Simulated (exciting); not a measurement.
# AlAs (F-43m) in exciting: a series of runs

The runs below take AlAs through phonons, G0W0 quasiparticle levels, band structure, with PBEsol, PBE.

Everything below comes from runs of exciting sodium. Logs are shortened: lines on timing, memory, paths and dates and some standing lists are left out, and cuts for length are marked.

**The experiment to reproduce.**

A printed reference work, textbook reports, for a bulk crystal of AlAs: high-frequency dielectric constant 8.16.

How close the calculation comes is told below.

### 1 The crystal as given

Symmetry: F-43m, No. 216, cubic system. Conventional cell: a = 5.661 Å, b = 5.661 Å, c = 5.661 Å, α = 90.00°, β = 90.00°, γ = 90.00°. As (site symmetry -43m) is surrounded by 4 Al at 2.45 Å. Al (site symmetry -43m) has 4 As at 2.45 Å as nearest neighbours.

### 2 Phonons, PBEsol

input.xml

```xml
<input>
  <title>AlAs</title>
  <structure speciespath="./" tshift="false">
    <crystal scale="1">
      <basevect>0.000000000000 5.348680823141 5.348680823141</basevect>
      <basevect>5.348680823141 0.000000000000 5.348680823141</basevect>
      <basevect>5.348680823141 5.348680823141 0.000000000000</basevect>
    </crystal>
    <species speciesfile="As.xml" rmt="2">
      <atom coord="0.750000000000 0.750000000000 0.750000000000"/>
    </species>
    <species speciesfile="Al.xml" rmt="2">
      <atom coord="0.000000000000 0.000000000000 0.000000000000"/>
    </species>
  </structure>
  <groundstate do="fromscratch" ngridk="6 6 6" rgkmax="7.5" gmaxvr="14" lmaxapw="8" lmaxmat="8" lmaxvr="8" xctype="GGA_PBE_SOL" stype="Gaussian" swidth="0.00018375" nempty="10" ValenceRelativity="zora" epsengy="1e-05" epspot="1e-07" maxscl="60" outputlevel="normal"/>
  <phonons method="dfpt" ngridq="1 1 1">
    <qpointset>
      <qpoint>0 0 0</qpoint>
    </qpointset>
  </phonons>
</input>
```

Potentials or basis: all-electron LAPW+lo, shipped species files, valence relativity zora.

Launch:

```console
$ OMP_NUM_THREADS=1 exciting_smp
```

INFO.OUT:

```text
================================================================================
EXCITING SODIUM started
All units are atomic (Hartree, Bohr, etc.)
================================================================================

********************************************************************************
* Ground-state run starting from atomic densities                              *
********************************************************************************

++++++++++++++++++++++++++++++++++++++++++++++++++++++++++++++++++++++++++++++++
+ Starting initialization                                                      +
++++++++++++++++++++++++++++++++++++++++++++++++++++++++++++++++++++++++++++++++

 Lattice vectors (cartesian) :
      0.0000000000      5.3486808231      5.3486808231
      5.3486808231      0.0000000000      5.3486808231
      5.3486808231      5.3486808231      0.0000000000

 Reciprocal lattice vectors (cartesian) :
     -0.5873584081      0.5873584081      0.5873584081
      0.5873584081     -0.5873584081      0.5873584081
      0.5873584081      0.5873584081     -0.5873584081

 Unit cell volume                           :     306.0342570188
 Brillouin zone volume                      :       0.8105308728

 Species :    1 (As)
     parameters loaded from                 :    As.xml
     name                                   :    arsenic
     nuclear charge                         :     -33.00000000
     electronic charge                      :      33.00000000
     atomic mass                            :  136573.72190000
     muffin-tin radius                      :       2.00000000
     # of radial points in muffin-tin       :     350

     atomic positions (lattice) :
       1 :   0.75000000  0.75000000  0.75000000

 Species :    2 (Al)
     parameters loaded from                 :    Al.xml
     name                                   :    aluminium
     nuclear charge                         :     -13.00000000
     electronic charge                      :      13.00000000
     atomic mass                            :   49184.33493000
     muffin-tin radius                      :       2.00000000
     # of radial points in muffin-tin       :     300

     atomic positions (lattice) :
       1 :   0.00000000  0.00000000  0.00000000

 Total number of atoms per unit cell        :       2

 Spin treatment                             :    spin-unpolarised

 Number of Bravais lattice symmetries       :      48
 Number of crystal symmetries               :      24

 k-point grid                               :       6    6    6
 Total number of k-points                   :      22
 k-point set is reduced with crystal symmetries

 R^MT_min * |G+k|_max (rgkmax)              :       7.50000000
 Species with R^MT_min                      :       1 (As)
 Maximum |G+k| for APW functions            :       3.75000000
 Maximum |G| for potential and density      :      14.00000000

 G-vector grid sizes                        :      36    36    36
 Total number of G-vectors                  :   14211

 Maximum angular momentum used for
     APW functions                          :       8
     computing H and O matrix elements      :       8
     potential and density                  :       8
     inner part of muffin-tin               :       2

 Total nuclear charge                       :     -46.00000000
 Total electronic charge                    :      46.00000000
 Total core charge                          :      22.00000000
 Total valence charge                       :      24.00000000

 Number of empty states                     :      10
 Total number of valence states             :      23

 Maximum Hamiltonian size                   :     304
 Maximum number of plane-waves              :     283
 Total number of local-orbitals             :      21

 Exchange-correlation type                  :      22
     PBEsol, Phys. Rev. Lett. 100, 136406 (2008)
     Generalised gradient approximation (GGA)

 Smearing scheme                            :    Gaussian
 Smearing width                             :       0.00018375

 Using multisecant Broyden potential mixing

++++++++++++++++++++++++++++++++++++++++++++++++++++++++++++++++++++++++++++++++
+ Ending initialization                                                        +
++++++++++++++++++++++++++++++++++++++++++++++++++++++++++++++++++++++++++++++++

********************************************************************************
* Groundstate module started                                                   *
********************************************************************************
 Output level for this task is set to normal

++++++++++++++++++++++++++++++++++++++++++++++++++++++++++++++++++++++++++++++++
+ Self-consistent loop started                                                 +
++++++++++++++++++++++++++++++++++++++++++++++++++++++++++++++++++++++++++++++++
 Density and potential initialised from atomic data

++++++++++++++++++++++++++++++++++++++++++++++++++++++++++++++++++++++++++++++++
+ SCF iteration number :    1                                                  +
++++++++++++++++++++++++++++++++++++++++++++++++++++++++++++++++++++++++++++++++
 Total energy                               :     -2504.10648717
 _______________________________________________________________
 Fermi energy                               :         0.17170672
 Kinetic energy                             :      2551.13171095
 Coulomb energy                             :     -4954.78363117
 Exchange energy                            :       -98.03372603
 Correlation energy                         :        -2.42084091

 DOS at Fermi energy (states/Ha/cell)       :         0.00000000

 Electron charges :
     core                                   :        22.00000000
     core leakage                           :         0.00303681
     valence                                :        24.00000000
     interstitial                           :         4.60677631
     charge in muffin-tin spheres :
                  atom     1    As          :        30.56410897
                  atom     2    Al          :        10.82911473
     total charge in muffin-tins            :        41.39322369
     total charge                           :        46.00000000

 Estimated fundamental gap                  :         0.06884081
        valence-band maximum at    1      0.0000  0.0000  0.0000
     conduction-band minimum at   16      0.5000  0.5000  0.0000

++++++++++++++++++++++++++++++++++++++++++++++++++++++++++++++++++++++++++++++++
+ SCF iteration number :    2                                                  +
++++++++++++++++++++++++++++++++++++++++++++++++++++++++++++++++++++++++++++++++
 Total energy                               :     -2502.74041296
 _______________________________________________________________
 Fermi energy                               :         0.17579329
 Kinetic energy                             :      2552.12440191
 Coulomb energy                             :     -4954.44074859
 Exchange energy                            :       -98.00314609
 Correlation energy                         :        -2.42092019
[... 355 lines left out ...]
 Electron charges :
     core                                   :        22.00000000
     core leakage                           :         0.00300375
     valence                                :        24.00000000
     interstitial                           :         4.69420562
     charge in muffin-tin spheres :
                  atom     1    As          :        30.42730655
                  atom     2    Al          :        10.87848783
     total charge in muffin-tins            :        41.30579438
     total charge                           :        46.00000000

 Estimated fundamental gap                  :         0.04897380
        valence-band maximum at    1      0.0000  0.0000  0.0000
     conduction-band minimum at   16      0.5000  0.5000  0.0000

 RMS change in effective potential (target) :  0.766169E-09  ( 0.100000E-06)
 Absolute change in total energy   (target) :  0.230805E-06  ( 0.100000E-04)
 Charge distance                   (target) :  0.116167E-08  ( 0.100000E-04)

++++++++++++++++++++++++++++++++++++++++++++++++++++++++++++++++++++++++++++++++
| Convergency criteria checked for the last 2 iterations                       +
| Convergence targets achieved. Performing final SCF iteration                 +
++++++++++++++++++++++++++++++++++++++++++++++++++++++++++++++++++++++++++++++++
 Total energy                               :     -2501.89483586
 _______________________________________________________________
 Fermi energy                               :         0.18090692
 Kinetic energy                             :      2552.88686067
 Coulomb energy                             :     -4954.37111439
 Exchange energy                            :       -97.98909233
 Correlation energy                         :        -2.42148981

 DOS at Fermi energy (states/Ha/cell)       :         0.00000000

 Electron charges :
     core                                   :        22.00000000
     core leakage                           :         0.00300375
     valence                                :        24.00000000
     interstitial                           :         4.69420562
     charge in muffin-tin spheres :
                  atom     1    As          :        30.42730655
                  atom     2    Al          :        10.87848783
     total charge in muffin-tins            :        41.30579438
     total charge                           :        46.00000000

 Estimated fundamental gap                  :         0.04897380
        valence-band maximum at    1      0.0000  0.0000  0.0000
     conduction-band minimum at   16      0.5000  0.5000  0.0000

++++++++++++++++++++++++++++++++++++++++++++++++++++++++++++++++++++++++++++++++
+ Self-consistent loop stopped                                                 +
++++++++++++++++++++++++++++++++++++++++++++++++++++++++++++++++++++++++++++++++
 STATE.OUT is written

********************************************************************************
* Groundstate module stopped                                                   *
********************************************************************************

================================================================================
| EXCITING SODIUM stopped                                                      =
================================================================================
```

Wall time 6.7 min (1 thread of AMD EPYC 7R13 (Zen 3), shared host); peak memory 0.78 GiB.

Results:

```
Band gap on the k mesh                            : 1.33 eV, indirect (least direct gap 1.96 eV)
All electrons inside the program's atomic spheres : As 30.43; Al 10.88 (radii As 2.0, Al 2.0 bohr)
Electronic dielectric tensor (diagonal)           : 9.25
Born charges (mean of the diagonal)               : As -2.17; Al +2.17 e
```

Electronic dielectric tensor:
```
9.25 0.00 0.00
0.00 9.25 0.00
0.00 0.00 9.25
```

Born effective charge tensors (e):
atom 1, As
```
-2.17  0.00  0.00
 0.00 -2.17  0.00
 0.00  0.00 -2.17
```
atom 2, Al
```
2.17 0.00 0.00
0.00 2.17 0.00
0.00 0.00 2.17
```

Caveat: imaginary frequencies would show as zero here, so a zero away from Γ can hide an instability; at Γ the modes are those without the macroscopic field, so the longitudinal optical ones aren't split off.

(Continued in part 2 of 2.)
